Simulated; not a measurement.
A plane-wave DFT run (scalar-relativistic PAW potentials unless the input names others): input and command.

```yaml
crystal:
  lattice:
    - [-2.025, 2.025, 3.965]
    - [2.025, -2.025, 3.965]
    - [2.025, 2.025, -3.965]
  atoms:
    - { symbol: Sn, position: [0.0, 0.0, 0.0] }
    - { symbol: F, position: [0.237, 0.237, 0.0] }
    - { symbol: F, position: [0.763, 0.763, 0.0] }
    - { symbol: F, position: [0.5, 0.0, 0.5] }
    - { symbol: F, position: [0.0, 0.5, 0.5] }
basis:
  ecutwfc: 420
kpoints:
  mp_grid: { grid: [8, 8, 8] }
hamiltonian:
  xc: pbe
  dispersion: d3bj
  pseudopotentials: { kind: nc }
scf:
  occupations: { method: gaussian, width: 0.02 }
  max_iter: 50
output:
  forces: true
  eigenvalues: true
  stress: true
relax:
  adjacent_minimum: "off"
  f_tol: 0.01
  max_steps: 40
magnetization:
  spin_polarized: true
  spin_orbit: true
```

```bash
dft run input.yaml --threads 1 --pin off --max-ram 2560MiB --backend cpu --events-out ev --progress --plain --runs-dir out
```

**Question.** Will this input run?

**Answer.** The program refuses it, because of spin-orbit coupling on scalar files and without noncollinear: true (magnetization: not typed → {"spin_polarized": true, "spin_orbit": true}; hamiltonian.pseudopotentials: not typed → {"kind": "nc"}). Without those keys it is accepted.

Abridged log:
```
Error: 2 input errors — fix all and re-run
  1. inconsistent input (magnetization.spin_orbit, magnetization.noncollinear): true requires noncollinear: true — spin–orbit coupling acts on 2-spinor wavefunctions; set both flags
  2. inconsistent input (magnetization.spin_orbit, hamiltonian.pseudopotentials.kind): true requires a fully-relativistic hamiltonian.pseudopotentials.kind (nc_fr or paw_fr), or kind: all_electron without datasets and paw, which then solves Dirac's equation on LAPW. paw_fr resolves this project's PAW files (source: dft) by j as it reads them
```